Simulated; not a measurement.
## One structure, 3 elements: GeS, SnS, PbS

Plane-wave DFT with scalar-relativistic PAW potentials, cutoff 420 eV, Γ-centred meshes chosen by cell and gap, Gaussian smearing with energies taken to zero width. Every cell was relaxed (cell and atoms) in a run of its own, within the symmetry of its start. Functional: PBEsol.

All members share space group Cmcm and the same sites; only the element on one set of sites changes (Ge, Sn, Pb). Members needn't be the stable form of their composition. Energies over the elements, where given, are against the elements' standard states in the same functional (H₂, N₂, O₂ and halogens uncorrected, Hg as a solid). The first member:

Space group Cmcm (No. 63). a = 3.812 Å, b = 10.551 Å, c = 3.795 Å, α = 90.00°, β = 90.00°, γ = 90.00°
| atom | site | symmetry | x | y | z |
| --- | --- | --- | --- | --- | --- |
| Ge | 4c | m2m | 0.0000 | 0.1306 | 0.7500 |
| S | 4c | m2m | 0.0000 | 0.3559 | 0.7500 |

| compound | V (Å³/atom) | a (Å) | b (Å) | c (Å) | gap on mesh (eV) | energy over elements (eV/atom) |
| --- | --- | --- | --- | --- | --- | --- |
| GeS | 19.08 | 3.812 | 10.551 | 3.795 | 0.19 | -0.278 |
| PbS | 25.16 | 4.098 | 11.596 | 4.235 | 1.09 | -0.513 |

Task: Predict the member with Sn.

Result: V (Å³/atom) 23.05, a (Å) 4.038, b (Å) 11.306, c (Å) 4.039, gap on mesh (eV) 0.00, energy over elements (eV/atom) -0.476. Interpolating linearly in period between Ge and Pb would give 22.12 Å³/atom (4.1 % too small), with -0.395 eV/atom over the elements. Over the whole series the volume grows at each step down the group; a gap opens only for Ge, Pb (gaps under about 0.1 eV aren't resolved; a zero can be real, or an error of the semilocal functional, which closes small gaps); binding against the elements strengthens.

Spin-orbit coupling is left out, which matters for the bands of heavy elements. Each cell of GeS holds layers, and where no dispersion correction was added their binding is poorly described. For Tl, Pb and Bi spin-orbit coupling shifts energies too.

Run times: 7 timed runs behind this took 0.92 to 98 s of wall time each (median 24 s), on 1 to 8 threads of various Arm Neoverse and Intel Xeon processors (where recorded). Launch command of the longest: `dft run input.yaml --threads 1 --pin off --max-ram 4096MiB --backend cpu --events-out ev --progress --plain --runs-dir out`. Some hosts were shared with other jobs. The program was a development build.
